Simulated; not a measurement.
The following input was run with an electronic-structure code.

```yaml
crystal:
  lattice:
    - [3.8911201359, 0.0, 0.0]
    - [0.0, 5.5028748691, 0.0]
    - [0.0, 0.0, 23.2543123036]
  atoms:
    - { symbol: Sr, position: [0.0, 0.5, 0.3225208255] }
    - { symbol: Ti, position: [0.5, 0.0, 0.3225208255] }
    - { symbol: O, position: [0.0, 0.0, 0.3225208255] }
    - { symbol: O, position: [0.5, 0.75, 0.3816805503] }
    - { symbol: O, position: [0.5, 0.25, 0.3816805503] }
    - { symbol: Sr, position: [0.0, 0.0, 0.4408402752] }
    - { symbol: Ti, position: [0.5, 0.5, 0.4408402752] }
    - { symbol: O, position: [0.0, 0.5, 0.4408402752] }
    - { symbol: O, position: [0.5, 0.25, 0.5] }
    - { symbol: O, position: [0.5, 0.75, 0.5] }
    - { symbol: Sr, position: [0.0, 0.5, 0.5591597248] }
    - { symbol: Ti, position: [0.5, 0.0, 0.5591597248] }
    - { symbol: O, position: [0.0, 0.0, 0.5591597248] }
    - { symbol: O, position: [0.5, 0.75, 0.6183194497] }
    - { symbol: O, position: [0.5, 0.25, 0.6183194497] }
    - { symbol: Sr, position: [0.0, 0.0, 0.6774791745] }
    - { symbol: Ti, position: [0.5, 0.5, 0.6774791745] }
    - { symbol: O, position: [0.0, 0.5, 0.6774791745] }
basis:
  ecutwfc: 420
kpoints:
  mp_grid: { grid: [7, 5, 1] }
hamiltonian:
  xc: pbesol
scf:
  occupations: { method: gaussian, width: 0.01 }
  max_iter: 79
output:
  forces: true
  stress: true
  eigenvalues: true
efield:
  axis: 3
  dipole_correction: true
  ramp_width: 0.04
```

Command:
```bash
dft run input.yaml --threads 2 --pin off --max-ram 5120MiB --backend cpu --events-out ev --progress --plain --runs-dir out
```

Computed with DFT PBEsol, scalar-relativistic, plane waves, PAW.

From the run's log, abridged (iterations and final results):

```
SCF iter   1: F=—  HF=-29497.708219 eV  |F-HF|=—  |Δ(HF+E_count)|=         —  Δρ=1.29e-2  dr2=1.11e0  ethr=1.77e-3  p=0.000 e·Å  D=9.38e-14 V/Å  ΔV_dip= 0.00 eV  dr2_dipole=3.26e-7  V_vac-E_F(+/−)=3.57/3.57 eV  ⟨swp⟩=8.5  Hψ=5730  notcnv=0  defer=31
efield: sawtooth ramp at fractional position 0.9800 (placed from the atoms, in the widest stretch of the axis that holds none; the zero of the levels goes with the place), width 0.0400; the density the first Hamiltonian is built on has a dipole p = 0.000 e·Å; the dipole correction subtracts the counter field D = 9.38e-14 V/Å, which shifts the + side's vacuum level by  0.00 eV against the − side's; the planar-averaged density in the ramp window peaks in size at 5.2e-5 e/Å³
SCF iter   2: F=—  HF=-29497.685700 eV  |F-HF|=—  |Δ(HF+E_count)|=   2.25e-2  Δρ=1.33e-2  dr2=9.08e-1  ethr=7.47e-4  p=0.000 e·Å  D=4.61e-6 V/Å  ΔV_dip= 0.00 eV  dr2_dipole=9.61e-6  V_vac-E_F(+/−)=3.56/3.56 eV  ⟨swp⟩=2.8  Hψ=2021  notcnv=0  defer=139
SCF iter   3: F=—  HF=-29497.559727 eV  |F-HF|=—  |Δ(HF+E_count)|=   1.26e-1  Δρ=4.61e-3  dr2=3.22e-1  ethr=6.14e-4  p=0.000 e·Å  D=5.07e-6 V/Å  ΔV_dip= 0.00 eV  dr2_dipole=1.99e-9  V_vac-E_F(+/−)=3.57/3.57 eV  ⟨swp⟩=2.2  Hψ=1635  notcnv=0  defer=139
SCF iter   4: F=—  HF=-29497.558946 eV  |F-HF|=—  |Δ(HF+E_count)|=   7.81e-4  Δρ=6.62e-3  dr2=4.58e-1  ethr=2.18e-4  p= 0.000 e·Å  D=-2.66e-6 V/Å  ΔV_dip=0.00 eV  dr2_dipole=2.53e-5  V_vac-E_F(+/−)=3.64/3.64 eV  ⟨swp⟩=3.0  Hψ=1421  notcnv=0  defer=137
SCF iter   5: F=—  HF=-29497.539828 eV  |F-HF|=—  |Δ(HF+E_count)|=   1.91e-2  Δρ=2.15e-3  dr2=5.86e-2  ethr=2.18e-4  p= 0.000 e·Å  D=-1.63e-6 V/Å  ΔV_dip=0.00 eV  dr2_dipole=2.87e-7  V_vac-E_F(+/−)=3.58/3.58 eV  ⟨swp⟩=2.5  Hψ=1113  notcnv=0  defer=137
SCF iter   6: F=—  HF=-29497.536977 eV  |F-HF|=—  |Δ(HF+E_count)|=   2.85e-3  Δρ=7.48e-4  dr2=6.46e-3  ethr=3.96e-5  p=0.000 e·Å  D=4.58e-7 V/Å  ΔV_dip= 0.00 eV  dr2_dipole=6.50e-9  V_vac-E_F(+/−)=3.58/3.58 eV  ⟨swp⟩=2.2  Hψ=1211  notcnv=0  defer=137
SCF iter   7: F=—  HF=-29497.536819 eV  |F-HF|=—  |Δ(HF+E_count)|=   1.59e-4  Δρ=3.73e-4  dr2=1.17e-3  ethr=4.37e-6  p= 0.000 e·Å  D=-4.83e-6 V/Å  ΔV_dip=0.00 eV  dr2_dipole=6.20e-7  V_vac-E_F(+/−)=3.57/3.57 eV  ⟨swp⟩=2.4  Hψ=1600  notcnv=0  defer=137
SCF iter   8: F=—  HF=-29497.536902 eV  |F-HF|=—  |Δ(HF+E_count)|=   8.34e-5  Δρ=1.83e-4  dr2=6.24e-4  ethr=7.93e-7  p= 0.000 e·Å  D=-1.20e-6 V/Å  ΔV_dip=0.00 eV  dr2_dipole=3.88e-8  V_vac-E_F(+/−)=3.57/3.57 eV  ⟨swp⟩=2.0  Hψ=1385  notcnv=0  defer=137
SCF iter   9: F=—  HF=-29497.536914 eV  |F-HF|=—  |Δ(HF+E_count)|=   1.18e-5  Δρ=1.02e-4  dr2=2.46e-4  ethr=4.21e-7  p= 0.000 e·Å  D=-2.41e-6 V/Å  ΔV_dip=0.00 eV  dr2_dipole=7.32e-8  V_vac-E_F(+/−)=3.57/3.57 eV  ⟨swp⟩=1.8  Hψ=990  notcnv=0  defer=137
SCF iter  10: F=—  HF=-29497.536920 eV  |F-HF|=—  |Δ(HF+E_count)|=   5.89e-6  Δρ=5.66e-5  dr2=6.37e-5  ethr=1.66e-7  p=0.000 e·Å  D=5.78e-7 V/Å  ΔV_dip= 0.00 eV  dr2_dipole=1.92e-7  V_vac-E_F(+/−)=3.57/3.57 eV  ⟨swp⟩=1.9  Hψ=994  notcnv=0  defer=137
SCF iter  11: F=—  HF=-29497.535732 eV  |F-HF|=—  |Δ(HF+E_count)|=   1.19e-3  Δρ=2.80e-5  dr2=9.93e-6  ethr=4.30e-8  p= 0.000 e·Å  D=-1.39e-6 V/Å  ΔV_dip=0.00 eV  dr2_dipole=1.46e-7  V_vac-E_F(+/−)=3.56/3.56 eV  ⟨swp⟩=2.2  Hψ=1379  notcnv=0  defer=137
SCF iter  12: F=—  HF=-29497.535733 eV  |F-HF|=—  |Δ(HF+E_count)|=   7.29e-7  Δρ=1.01e-5  dr2=6.87e-7  ethr=6.71e-9  p=0.000 e·Å  D=5.56e-7 V/Å  ΔV_dip= 0.00 eV  dr2_dipole=2.86e-8  V_vac-E_F(+/−)=3.56/3.56 eV  ⟨swp⟩=2.0  Hψ=1283  notcnv=0  defer=137
SCF iter  13: F=—  HF=-29497.535733 eV  |F-HF|=—  |Δ(HF+E_count)|=   4.02e-7  Δρ=4.59e-6  dr2=1.90e-7  ethr=4.64e-10  p= 0.000 e·Å  D=-1.66e-7 V/Å  ΔV_dip=0.00 eV  dr2_dipole=4.36e-9  V_vac-E_F(+/−)=3.57/3.57 eV  ⟨swp⟩=2.6  Hψ=1623  notcnv=0  defer=137
SCF iter  14: F=-29497.535733 eV  HF=-29497.535733 eV  |F-HF|=7.01e-9  |Δ(HF+E_count)|=   6.89e-8  Δρ=1.78e-6  dr2=2.21e-8  ethr=6.76e-11  p= 0.000 e·Å  D=-2.94e-8 V/Å  ΔV_dip=0.00 eV  dr2_dipole=1.01e-11  V_vac-E_F(+/−)=3.57/3.57 eV  ⟨swp⟩=17.5  Hψ=6334  notcnv=0
WARN: efield: at this solve's end the planar-averaged density reaches 1.05e-5 e/Å³ inside the ramp window [0.9370, 0.0630] (bound 1e-5 e/Å³), and -1.67e-6 e/Å³ on another of its planes; the window's nearer edge stands 6.03 Å from this solve's nearest atom along the axis. Its work functions, free energy, forces, stress, dipole, levels and responses can be off, and this figure does not tell by how much. A short vacuum, a low `basis.ecutwfc` or `basis.ecutrho_ratio` and negative occupations (`scf.occupations.method`) can put density there. See the manual's quickstart, § The vacuum guard
SCF 1 converged in 14 iterations: F = -29497.535733 eV  dr2 = 2.21e-8
SCF converged after 14 iterations
Free energy (F): -29497.535733 eV
Harris-Foulkes:  -29497.535733 eV  (|F-HF|=7.01e-9)
Internal energy: -29497.534330 eV  (E = F + TS)
E sigma→0 (E₀):  -29497.535031 eV
Entropy (-TS):   -0.001403 eV (-0.078 meV/atom)
Fermi energy:    3.904578 eV
Dipole field:    D = 0.000003 V/Å  (p = 0.000007 e·Å, saw-weighted, corrected)
Work function:   Φ+ = 3.5653 eV   Φ− = 3.5655 eV
Levels:          The Fermi level and band energies are counted from a zero that moves with the ramp; work functions are not
Vacuum region:   at the solve's end the planar-averaged density reaches 1.05e-5 e/Å³ inside the ramp window [0.9370, 0.0630] (bound 1e-5 e/Å³), and -1.67e-6 e/Å³ on another of its planes
--- Per-component energies (eV) ---
  E_band       = -2082.261763
  E_kinetic    = 3824.302472
  E_local      = -123457.990335  (includes V_loc(G=0)·N_el)
  E_nonlocal   = 1320.711934
  E_hartree    = 59750.970793
  E_xc         = -1809.014432
  E_vxc        = -2076.601777  (∫ρ·V_xc dr)
  E_paw        = -16184.432420  (= ΣΔE_a)
  E_vpaw       = -1194.652602  (= ΣTr[D̂ρ^β])
  E_aug_tail   = 0.025141  (compensation charges beyond the density's cutoff)
  E_efield     = 0.000000  (sawtooth field / dipole correction)
  E_vefield    = 0.000000  (∫n·V_field dr)
  E_ewald      = 47056.444712
  E_core_change = 1.447806  (= ΣΔE_core)
  E_smearing   = -0.001403  (= −TS)
--- Forces (eV/Å), atoms counted from 1 ---
  atom   1  Sr     0.00000000     0.00000000     1.17439483
  atom   2  Ti     0.00000000     0.00000000     2.41955235
  atom   3  O      0.00000000     0.00000000    -1.26610740
  atom   4  O      0.00000000     0.57407092    -1.57176592
  atom   5  O      0.00000000    -0.57407092    -1.57176592
  atom   6  Sr     0.00000000     0.00000000     0.43931895
  atom   7  Ti     0.00000000     0.00000000     1.01328173
  atom   8  O      0.00000000     0.00000000    -0.35156193
  atom   9  O      0.00000000     0.00000142    -0.00000330
  atom  10  O      0.00000000    -0.00000142    -0.00000330
  atom  11  Sr     0.00000000     0.00000000    -0.43931150
  atom  12  Ti     0.00000000     0.00000000    -1.01327916
  atom  13  O      0.00000000     0.00000000     0.35155768
  atom  14  O      0.00000000    -0.57408172     1.57177411
  atom  15  O      0.00000000     0.57408172     1.57177411
  atom  16  Sr     0.00000000     0.00000000    -1.17439776
  atom  17  Ti     0.00000000     0.00000000    -2.41956209
  atom  18  O      0.00000000     0.00000000     1.26609742
--- Stress (GPa, compression-positive) ---
       -0.600578       0.000000       0.000000
        0.000000      -0.541234       0.000000
        0.000000       0.000000      -1.591892
  P = ⅓ Tr σ = -0.9112 GPa (-9.112 kbar)
--- Band table (eV; the first three rows and the last of 12) ---
  k-point 0: bands = ["-54.2574", "-54.2574", "-53.8704", "-53.8689", "-31.8392", "-31.8392", "-30.9400", "-30.9199", "-30.7420", "-30.7386", "-30.6845", "-30.6845", "-30.6054", "-30.6052", "-30.3390", "-30.3305", "-30.3142", "-30.3108", "-30.3005", "-30.2923", "-15.9173", "-15.9003", "-15.6007", "-15.4054", "-15.1908", "-15.1905", "-14.9838", "-14.7703", "-14.6052", "-14.5547", "-13.7784", "-13.7784", "-13.7666", "-13.7623", "-13.7088", "-13.6512", "-12.9392", "-12.8841", "-12.8575", "-12.7899", "-12.6115", "-12.5928", "-2.9472", "-2.6878", "-2.5195", "-2.3490", "-1.9827", "-1.9499", "-1.5545", "-1.5484", "-1.5271", "-1.2814", "-1.1962", "-1.0492", "-0.9192", "-0.6961", "-0.6231", "-0.5465" ...
  k-point 1: bands = ["-54.2574", "-54.2574", "-53.8702", "-53.8691", "-31.8405", "-31.8405", "-30.9424", "-30.9265", "-30.7414", "-30.7386", "-30.6844", "-30.6844", "-30.6032", "-30.6032", "-30.3326", "-30.3288", "-30.3139", "-30.3111", "-30.2974", "-30.2938", "-15.9875", "-15.9383", "-15.7691", "-15.5971", "-15.0757", "-15.0743", "-14.9383", "-14.7968", "-14.5422", "-14.5146", "-13.7789", "-13.7788", "-13.7232", "-13.6966", "-13.6676", "-13.6542", "-12.9352", "-12.8906", "-12.8094", "-12.8091", "-12.5731", "-12.5551", "-2.7228", "-2.6398", "-2.5015", "-2.2324", "-2.0623", "-1.9406", "-1.5214", "-1.5166", "-1.4097", "-1.3453", "-1.2416", "-1.1160", "-0.9149", "-0.8176", "-0.7478", "-0.7048" ...
  k-point 2: bands = ["-54.2574", "-54.2574", "-53.8699", "-53.8694", "-31.8427", "-31.8427", "-30.9444", "-30.9386", "-30.7401", "-30.7390", "-30.6844", "-30.6844", "-30.5999", "-30.5998", "-30.3245", "-30.3235", "-30.3130", "-30.3120", "-30.2950", "-30.2942", "-16.0807", "-16.0524", "-15.8663", "-15.7977", "-15.0434", "-15.0279", "-14.8241", "-14.8005", "-14.4857", "-14.4457", "-13.7796", "-13.7796", "-13.6755", "-13.6675", "-13.5887", "-13.5676", "-12.9236", "-12.9066", "-12.8080", "-12.7863", "-12.4974", "-12.4796", "-2.5641", "-2.5165", "-2.2040", "-2.1338", "-2.0302", "-1.6632", "-1.4695", "-1.4492", "-1.4428", "-1.3482", "-1.3158", "-1.2699", "-1.1426", "-1.0624", "-0.9175", "-0.7794" ...
  k-point 11: bands = ["-54.2560", "-54.2559", "-53.8685", "-53.8680", "-31.8202", "-31.8202", "-30.9097", "-30.8997", "-30.7585", "-30.7580", "-30.7478", "-30.7477", "-30.6020", "-30.6018", "-30.3886", "-30.3851", "-30.3354", "-30.3337", "-30.2941", "-30.2925", "-15.6156", "-15.5097", "-15.3190", "-15.3101", "-15.1366", "-15.1218", "-14.7488", "-14.7214", "-14.6354", "-14.5568", "-13.7847", "-13.7670", "-13.6794", "-13.6395", "-13.5541", "-13.5497", "-12.9246", "-12.9097", "-12.7036", "-12.6293", "-12.6269", "-12.5658", "-3.1010", "-3.1000", "-2.8408", "-2.8372", "-2.6902", "-2.6510", "-2.4828", "-2.4415", "-2.3227", "-2.2938", "-1.9889", "-1.9526", "-1.6989", "-1.6935", "-1.5677", "-1.5081 ...
```

The calculation finished and met its thresholds.

The run took 12 s on 2 threads of AMD EPYC 9R45 96-Core Processor (Zen 5), with other jobs on the host, peak memory 1.1 GiB.

Spin polarisation was left out, and a magnetic state may lie lower. The smearing is narrow for a metal on this mesh.